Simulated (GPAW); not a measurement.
HfTe2:

```
Hf Te
1.0
     3.99240    0.00000    0.00000
    -1.99620    3.45752    0.00000
     0.00000    0.00000    7.03236
Hf Te
1 2
Direct
  0.00000 0.00000 0.00000
  0.66667 0.33333 0.75270
  0.33333 0.66667 0.24730
```

The cell is a database's computed one.

Program: GPAW 26.7.0. Alike in all runs: task band structure; cell as given; cutoff (eV) 600; smearing fermi-dirac 0.05 eV.

Problem. Order these runs on this cell by their pressure, lowest first.
A. level PBEsol; potentials or basis PAW data sets generated in the run's folder for this functional, pw; spin SOC, no magnetisation; k mesh 6 × 6 × 3; band points 80; spin axis theta (degrees) 0; spin axis phi (degrees) 0
B. level r2SCAN; potentials or basis GPAW PAW data sets (gpaw-data 1.2.1), pw; spin SOC, no magnetisation; k mesh 6 × 6 × 3; band points 60; spin axis theta (degrees) 0; spin axis phi (degrees) 0
C. level RPBE; potentials or basis the program's PAW data sets (release 1.2.1) made for this functional, pw; spin off; k mesh 8 × 8 × 4; band points 100

Solution. A (-2.2 GPa), B (0.2 GPa), C (2.3 GPa).

Caveats: this functional lacks dispersion, which binds the layers, so the pressure and a relaxed spacing across them are unreliable (some runs); spin-orbit coupling was added after a scalar SCF, so levels and gaps hold it while energy, forces, pressure and moments don't (some runs); the PAW data sets were made with another functional, which shifts forces and pressure a little (some runs).

Runs at the PBE level aren't shown here.

Wall time of the runs with 3 atoms in the input: PBEsol band structure, 1.9 min; RPBE band structure, 2.5 min; r2SCAN band structure, 4.2 min. They ran on one thread of Arm Neoverse V2. This isn't a like-for-like benchmark. The hosts were shared with other jobs.
